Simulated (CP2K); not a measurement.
Runs of CP2K 2026.2 on CdCl2. The structure is trigonal, space group R-3m (No. 166). The conventional cell has a = 3.850 Å, b = 3.850 Å, c = 17.460 Å, α = 90.00°, β = 90.00°, γ = 120.00°. Around Cd (site symmetry -3m) lie 6 Cl at 2.66 Å. Cl (site symmetry 3m) has 3 Cd at 2.66 Å as nearest neighbours. 

```tsv
level	potentials or basis	smearing	EPS_DEFAULT	NGRIDS	bands added on the path	CUTOFF of the grids	gap on the mesh (eV)	pressure (GPa)	largest force (eV/Å)
TB-mBJ	POTENTIAL_UZH Cd GTH-PBE-q12, Cl GTH-PBE-q7; TZVP-MOLOPT-PBE-GTH basis	fermi-dirac 0.01 eV	1.0E-9	4	4	675 Ry	3.46	-	-
PBEsol	POTENTIAL_UZH Cd GTH-PBE-q12, Cl GTH-PBE-q7; TZVP-MOLOPT-PBE-GTH basis	fermi-dirac 0.05 eV	1.0E-9	5	2	450 Ry	3.24	-0.9	0.23
r2SCAN	POTENTIAL_UZH Cd GTH-SCAN-q12, Cl GTH-SCAN-q7; TZVP-MOLOPT-SCAN-GTH basis	fermi-dirac 0.1 eV	1.0E-9	5	2	675 Ry	(b)	0.1	0.16
LDA	GTH_POTENTIALS Cd GTH-PADE-q12, Cl GTH-PADE-q7; TZVP-MOLOPT-PBE-GTH basis	fermi-dirac 0.05 eV	1.0E-10	4	6	450 Ry	(a)	(c)	0.40
```

Alike in all rows: task band structure; no spin polarisation; cell as given; k mesh 8 × 8 × 8.

Problem. Estimate the missing entries.

Solution. (a) 3.06; (b) 3.96; (c) -3.3.

Caveats: the cell's inner coordinates are idealised or old, which leaves forces on the atoms; the basis of atomic orbitals isn't converged, which shifts pressures, moduli and gaps; the potentials were made for another functional, which shifts forces and pressure (some runs); this is a model potential without an energy functional, so only levels have meaning (some runs).

A k mesh can miss the band edges, and the runs leave out spin-orbit coupling on Cd.

Wall time of the runs with 3 atoms in the input: PBEsol band structure, 40 s; LDA band structure, 41 s; r2SCAN band structure, 1.7 min; TB-mBJ band structure, 2.5 min. They ran on one thread of Arm Neoverse V1. Launch command: `OMP_NUM_THREADS=1 cp2k.psmp -i cdcl2_bands.inp -o cdcl2_bands.out`. This isn't a like-for-like benchmark. The hosts were shared with other jobs.
